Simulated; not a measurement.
# Settings compared: ScGeAu

Run with:

```bash
dft run input.yaml --threads 1 --pin off --max-ram 2560MiB --backend cpu --events-out ev --progress --plain --runs-dir out
```

Input:

```yaml
crystal:
  lattice:
    - [2.149176, 3.722482, 0.0]
    - [-2.149176, 3.722482, 0.0]
    - [0.0, 0.0, 6.830152]
  atoms:
    - { symbol: Sc, position: [0.0, 0.0, 0.0012] }
    - { symbol: Sc, position: [0.0, 0.0, 0.5012] }
    - { symbol: Ge, position: [0.3333, 0.3334, 0.298] }
    - { symbol: Ge, position: [0.6666, 0.6667, 0.798] }
    - { symbol: Au, position: [0.3333, 0.3334, 0.7] }
    - { symbol: Au, position: [0.6666, 0.6667, 0.2] }
  symmetry: { tolerance: 0.0003 }
kpoints:
  mp_grid: { grid: [5, 5, 3], shift: [0, 0, 0] }
magnetization:
  spin_polarized: false
scf:
  occupations: { method: fermi_dirac }
hamiltonian:
  pseudopotentials: { kind: paw }
  xc: r2scan
basis:
  ecutwfc: 500
output:
  forces: true
  stress: true
  eigenvalues: true
```

Origin of the cell: a database entry, scaled a little.

The smearing width isn't typed, so it takes its default of 0.1 eV.

Output of this run (shortened):

```
Warning: the atoms were moved onto the symmetric positions of the space group found under crystal.symmetry.tolerance 3.0e-4 (fractional; no operation is sought that the atoms, as they stand i […]
Pseudopotentials: kind: paw
Pseudopotential: Sc, paw, valence charge 11, recommended cutoff 500 eV (meta_gga), Sc.paw
Pseudopotential: Ge, paw, valence charge 14, recommended cutoff 500 eV (meta_gga), Ge.paw
Pseudopotential: Au, paw, valence charge 19, recommended cutoff 500 eV (meta_gga), Au.paw
Functional definition: r2SCAN
  exchange = r2scan_x(k0 = k0, k1 = k1, a1 = a1)
  correlation = r2scan_c
Crystal: 6 atoms, lattice volume = 109.286 Å³
Basis set: ecut = 500 eV, 2791 PW (Γ), exchange–correlation on 128×128×200 points (64 copies of the dense FFT grid, shifted against one another)
Bands: 53, of which v1, the nominal top of the filled ones, is band 44 counted from 1 (43 counted from 0)
[… 12 lines left out …]
Initial density: superposition of atomic densities (neutral atoms: chi_scale 0, normalization atom), corrected by the library's trained network
Functional: x = r2scan, c = r2scan; τ floored in thin density (d = 2e-4 eV/Å³)
SCF iter   1: F=—  HF=-39218.756152 eV  Δρ=1.71e-2  dr2=5.98e-1  dr2_τ=5.82e-2
SCF iter   2: F=—  HF=-39218.738518 eV  Δρ=4.25e-3  dr2=1.23e-2  dr2_τ=1.57e-2
SCF iter   3: F=—  HF=-39218.744737 eV  Δρ=2.34e-3  dr2=4.74e-3  dr2_τ=3.08e-4
SCF iter   4: F=—  HF=-39218.746696 eV  Δρ=5.18e-4  dr2=2.49e-4  dr2_τ=2.37e-5
SCF iter   5: F=—  HF=-39218.746836 eV  Δρ=1.67e-4  dr2=2.62e-5  dr2_τ=1.24e-6
SCF iter   6: F=—  HF=-39218.746889 eV  Δρ=7.79e-5  dr2=7.27e-6  dr2_τ=7.76e-7
SCF iter   7: F=—  HF=-39218.746894 eV  Δρ=2.63e-5  dr2=9.29e-7  dr2_τ=3.39e-8
SCF iter   8: F=—  HF=-39218.746895 eV  Δρ=8.07e-6  dr2=1.19e-7  dr2_τ=4.92e-9
SCF iter   9: F=-39218.746895 eV  HF=-39218.746895 eV  Δρ=1.65e-6  dr2=3.22e-9  dr2_τ=2.26e-10
SCF 1 converged in 9 iterations: F = -39218.746895 eV  dr2 = 3.22e-9
SCF converged after 9 iterations
Free energy (F): -39218.746895 eV
Harris-Foulkes:  -39218.746895 eV  (|F-HF|=6.40e-10)
Internal energy: -39218.709699 eV  (E = F + TS)
E sigma→0 (E₀):  -39218.728297 eV
Entropy (-TS):   -0.037196 eV (-6.199 meV/atom)
Fermi energy:    15.427818 eV
--- Per-component energies (eV) ---
  E_band       = -1089.876819
  E_kinetic    = 1959.465731
  E_local      = -10040.868273  (includes V_loc(G=0)·N_el)
  E_nonlocal   = 1146.453672
  E_hartree    = 4230.279849
  E_xc         = -782.321565
  E_vxc        = -1045.359438  (∫ρ·V_xc dr)
  E_paw        = -25455.044945  (= ΣΔE_a)
  E_vpaw       = -1640.098035  (= ΣTr[D̂ρ^β])
  E_aug_tail   = 0.001423  (compensation charges beyond the density's cutoff)
  E_vtau       = 69.967308  (kinetic-family band-sum trace: ∫τ·v_τ [+ j·A + Jᵃ·Aᵃ] dr)
  E_ewald      = -10273.674427
  E_core_change = -3.001163  (= ΣΔE_core)
  E_smearing   = -0.037196  (= −TS)
  Σ components = -39218.746895   (vs F -39218.746895, Δ=0.00e0)
--- Forces (eV/Å), atoms counted from 1 ---
  atom   1  Sc    -0.000000    -0.000000    -0.012395
  atom   2  Sc     0.000000     0.000000    -0.012395
  atom   3  Ge     0.000000     0.000000     0.076791
  atom   4  Ge     0.000000    -0.000000     0.076791
  atom   5  Au     0.000000    -0.000000    -0.064426
  atom   6  Au     0.000000     0.000000    -0.064426
  max |Σ_I F_I| component: 5.92e-5 eV/Å
--- Stress (GPa, compression-positive) ---
        2.547651      -0.000000       0.000000
       -0.000000       2.547651       0.000000
        0.000000       0.000000       2.733489
  P = ⅓ Tr σ = 2.6096 GPa (26.096 kbar)
```

The same input was run again with these changes:

1. `hamiltonian.dispersion` default → d3bjatm; `kpoints.mp_grid.grid` [5, 5, 3] → [3, 3, 2]
2. `kpoints.mp_grid.grid` [5, 5, 3] → [6, 6, 4]; `hamiltonian.dispersion` default → d3bjatm; `hamiltonian.pseudopotentials` { kind: paw } → { kind: paw, source: jth }
3. `hamiltonian.xc` r2scan → rpbe; `basis.ecutrho_ratio` default → 4; `accuracy` default → low
4. `kpoints.mp_grid.grid` [5, 5, 3] → [8, 8, 4]

```tsv
run	end	SCF iterations	P (GPa)	max force component (eV/Å)	moment (μB)	ΔE(σ→0) (meV/atom)
base	converged	9	2.61	0.077	–	0
1	converged	8	0.80	0.164	–	–
2	converged	11	1.85	0.077	–	–
3	converged	7	7.96	0.067	–	–
4	converged	9	2.65	0.071	–	-1.47
```

Energies are compared only where functional, datasets, charge and starting cell are the same.

Not properties of the system: run 1 (too coarse or loose: `kpoints.mp_grid.grid` = [3, 3, 2]), run 3 (too coarse or loose: `accuracy` = low).

Caveats of the base run: no spin-orbit coupling, though heavy elements are present; the k mesh is coarse if the cell is a metal.

Run 2: the cutoff lies below the datasets' advice.
Run 3: forces of this functional can be a tenth off on datasets made under PBE.

Time of the base run: 6.4 s of wall time on 1 CPU thread(s) of a shared host, from the program's own first density.
